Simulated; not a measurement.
The system is VO2.

```
CELL_PARAMETERS angstrom
4.47875 0.00000 0.00000
0.00000 4.52951 0.00000
0.00000 0.00000 3.03751
ATOMIC_POSITIONS crystal
V 0.50000 0.50000 0.00000
V 0.00000 0.00000 0.50000
O 0.79027 0.19167 0.00000
O 0.20973 0.80833 0.00000
O 0.70973 0.69167 0.50000
O 0.29027 0.30833 0.50000
```

The cell is a database's computed one.

```yaml
Program: an electronic-structure code
Task: relaxation of cell and atoms
Functional: revPBE
Potentials_or_basis: built-in PAW
Cutoff: "420 eV (not typed: the program's choice for these potentials)"
k_mesh: 6 × 6 × 9
Occupations: fermi-dirac, width 0.05 eV
Spin: collinear spin, ferromagnetic start
Starting_moments: "[2.0, 2.0, 0.0, 0.0, 0.0, 0.0] μB"
```

At the start: volume 10.27 Å³/atom.

Problem. How do energy, volume and symmetry change on relaxing?

Solution. It ends after 9 steps and the volume is 10.12 Å³/atom (-1.5 %); space group P4_2/mnm (No. 136, to 0.05 Å); moment 2.00 μB per cell.

Step by step:
```tsv
step	energy change (eV)	largest force (eV/Å)	volume (Å³)
1	0.0000	0.2589	61.62
2	-0.1699	0.5322	61.05
3	-0.2323	0.1016	59.65
4	-0.2415	0.0377	60.96
5	-0.2446	0.0094	60.66
6	-0.2446	0.0003	60.68
7	-0.2479	0.0004	60.68
8	-0.2480	0.0010	60.71
9	-0.2484	0.0010	60.71
```

Final structure:
```
V O
1.0
     4.61187    0.00000    0.00000
     0.00000    4.61315    0.00000
     0.00000    0.00000    2.85361
V O
2 4
Direct
  0.50000 0.50000 0.00000
  0.00000 0.00000 0.50000
  0.80065 0.19920 0.00000
  0.19935 0.80080 0.00000
  0.69935 0.69920 0.50000
  0.30065 0.30080 0.50000
```

Caveat: the plane-wave basis is chosen anew once the cell has moved, so the energies of steps on either side of that aren't comparable; the pressure holds a Pulay correction of +0.7 GPa for the finite cutoff; the PAW data sets come from PBE, with cores solved anew for the run's functional, which leaves a small shift of forces and pressure.

The revPBE cell relaxation behind this (6 atoms in its input) took 2.9 min of wall time on 2 threads of Arm Neoverse N1, with a peak memory of 0.52 GiB. Command: `dft run input.yaml --threads 2 --pin off --max-ram 5632MiB --backend cpu --events-out ev --progress --plain --runs-dir out`. The host was shared, and the program was a development build.
